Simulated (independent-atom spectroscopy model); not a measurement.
## X-ray fluorescence of HgWO₄

Material: HgWO₄, density 9.215 g/cm³ (from a cell in the Crystallography Open Database). Simulated primary fluorescence of a thick homogeneous sample (Sherman equation, xraylib cascade cross sections); no secondary enhancement or detector response. Only a fixed set of main lines is modelled (Kα, Kβ; from Sc Lℓ, Lη, Lα, Lβ1-4,6,15, Lγ1-3; from Gd Mα and Mβ, which are rough), and Siegbahn partners within 80 eV are merged at their weighted mean. Lines under 1 keV or 0.3 % are left out.

Input settings:

```yaml
task: "xrf"
elements: ["Hg", "W", "O"]
counts: [1, 1, 4]
density: 9.215   # g/cm^3
photon_energy: 59.54   # keV
incidence_angle: 45   # deg
take_off_angle: 45   # deg
```

Conditions: 59.54 keV photons, incidence 45°, take-off 45° from the surface.

```
energy (keV)  assignment  relative intensity  depth (μm)
       1.773     W Mα1,2                0.76        0.59
       2.195    Hg Mα1,2                0.93        0.43
       2.281       Hg Mβ                0.59        0.47
       7.387        W Lℓ                 1.2         3.7
       8.391     W Lα1,2                33.7         5.0
       8.722       Hg Lℓ                 4.1         5.6
       8.724        W Lη                0.70         5.6
       9.525       W Lβ4                 9.2         6.9
       9.612       W Lβ6                0.53         7.0
       9.672       W Lβ1                33.6         7.2
       9.819       W Lβ3                12.4         7.4
       9.899      Hg Lα2                11.1         7.6
       9.960    W Lβ2,15                 9.1         7.7
       9.989      Hg Lα1               100.0         7.7
      10.647       Hg Lη                 1.2         5.6
      11.285       W Lγ1                 5.7         6.5
      11.481      Hg Lβ6                 1.2         6.8
      11.561      Hg Lβ4                 9.0         5.6
      11.646     W Lγ2,3                 4.4         5.7
      11.824      Hg Lβ1                45.6         5.9
      11.923   Hg Lβ2,15                16.4         6.0
      11.992      Hg Lβ3                11.1         6.1
      13.830      Hg Lγ1                 8.9         5.8
      14.158      Hg Lγ2                 2.5         6.2
      14.262      Hg Lγ3                 2.7         5.4
```

The depth is the 1/e sampling depth of each line in this geometry.

Question: How do the shares of the listed intensity compare with the atomic fractions?

Answer: Hg: 66.0 % of the intensity, 16.7 % of the atoms; W: 34.0 % of the intensity, 16.7 % of the atoms. Excitation, fluorescence yield and absorption in the matrix differ from line to line. No peak is listed for O (not excited, outside the range or under the cut).
